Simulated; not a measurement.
**Field gradients of PBr5 from run to run**

Cell of run 1: a structure deposited in the COD, taken as it stands.

Space group Pbcm (No. 57); a = 5.6200, b = 16.9100, c = 8.2900 Å.

```
site  Wyckoff  site symmetry       x       y       z
   P       4d            ..m  0.0350  0.1250  0.2500
 Br5       4d            ..m  0.6050  0.4000  0.2500
 Br9       8e              1  0.2580  0.1230  0.0400
Br17       4d            ..m  0.7890  0.0380  0.2500
Br21       4d            ..m  0.8460  0.2370  0.2500
```

One atom of each set is listed.

Relaxed positions (PBE, cell held):

P (0.0446, 0.1379, 0.2500)
Br5 (0.5909, 0.4050, 0.2500)
Br9 (0.2712, 0.1297, 0.0334)
Br17 (0.7972, 0.0380, 0.2500)
Br21 (0.8391, 0.2496, 0.2500)

All runs are DFT with the program (plane waves and PAW, scalar-relativistic unless spin–orbit coupling is named, Γ-centred meshes, Fermi–Dirac smearing where given) in this cell.

Run 1: PBE, atoms as given; 420 eV, 5×2×4 k-points, smearing 0.02 eV.
Run 2: PBE, atoms relaxed; 420 eV, 5×2×4 k-points, smearing 0.02 eV.
Run 3: r2SCAN, at the relaxed atoms; 500 eV, 5×2×4 k-points, smearing 0.02 eV.

(1) What does each run give, and what moves the gradients most?

## Answers

(1) 

```
run  Br5 V_zz (η)  Br9 V_zz (η)  Br17 V_zz (η)  Br21 V_zz (η)
  1   6.67 (0.69)   72.1 (0.01)    63.5 (0.03)    72.4 (0.02)
  2   9.28 (0.72)   75.9 (0.01)    73.9 (0.01)    75.6 (0.00)
  3   8.25 (0.70)   77.4 (0.01)    75.4 (0.01)    77.0 (0.00)
```

V_zz in 10²¹ V/m²; 4 of the 5 sets of like atoms are followed. Against run 1, the gradient tensors on these sites move by at most 15.36 in run 2 (Br17), 16.48 in run 3 (Br17). Taken one at a time, the positions of the atoms (as given or relaxed) move the tensors on these sites by up to 15.36 (largest principal value of the change, on Br17), the functional (r2SCAN with its higher cutoff) by 1.51 (Br9).

The database positions were far from equilibrium, so the relaxed structure may not be the compound's real one. In runs 1, 3 the atoms aren't at the calculated equilibrium (largest force 3.2, 0.34 eV/Å). Run 1: The database positions are far from the calculated equilibrium, so these values describe the entry as written and may be far from the real compound's.

Run times: 3 timed runs behind this (inputs of 24 atoms) took 2.3 to 6.4 min of wall time each, on one thread of Intel Xeon Platinum 8488C (Sapphire Rapids). Launch command: `dft run input.yaml --threads 1 --pin off --max-ram 3072MiB --backend cpu --events-out ev --progress --plain --runs-dir out`. The hosts were shared, so the times are rough. The program was a development build.
